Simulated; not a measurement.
A plane-wave DFT run (scalar-relativistic PAW potentials unless the input names others): input and command.

```yaml
crystal:
  lattice:
    - [-2.5539396017, 0.0, 0.0]
    - [1.2769698009, -2.2117765748, 0.0]
    - [0.0, 0.0, 12.680565]
  atoms:
    - { symbol: B, position: [0.3333333333, 0.6666666667, 0.3332413333], spin: 2.0 }
    - { symbol: B, position: [0.3333333333, 0.6666666667, 0.6665746667] }
    - { symbol: B, position: [0.3333333333, 0.6666666667, 0.999908] }
    - { symbol: B, position: [0.6666666667, 0.3333333333, 0.1665746667] }
    - { symbol: B, position: [0.6666666667, 0.3333333333, 0.499908] }
    - { symbol: B, position: [0.6666666667, 0.3333333333, 0.8332413333] }
    - { symbol: "N", position: [0.3333333333, 0.6666666667, 0.2084253333] }
    - { symbol: "N", position: [0.3333333333, 0.6666666667, 0.5417586667] }
    - { symbol: "N", position: [0.3333333333, 0.6666666667, 0.875092] }
    - { symbol: "N", position: [0.6666666667, 0.3333333333, 0.0417586667] }
    - { symbol: "N", position: [0.6666666667, 0.3333333333, 0.375092] }
    - { symbol: "N", position: [0.6666666667, 0.3333333333, 0.7084253333] }
basis:
  ecutwfc: 420
kpoints:
  mp_grid: { grid: [10, 10, 2] }
hamiltonian:
  xc: pbe
scf:
  occupations: { method: gaussian, width: 0.05 }
  max_iter: 60
output:
  forces: true
  eigenvalues: true
  stress: true
```

```bash
dft run input.yaml --threads 2 --pin off --max-ram 5120MiB --backend cpu --events-out ev --progress --plain --runs-dir out
```

Q: Will this input run?

A: The program refuses it, because of a moment without spin polarisation (crystal.atoms[0].spin: not typed → 2.0). Without that key it is accepted.

Abridged log:
```
Error: inconsistent input (magnetization.spin_polarized): false but per-atom `spin:`, `per_species`, `initial_magnetization`, `magnetic_field`, or `spin_locking` is set
```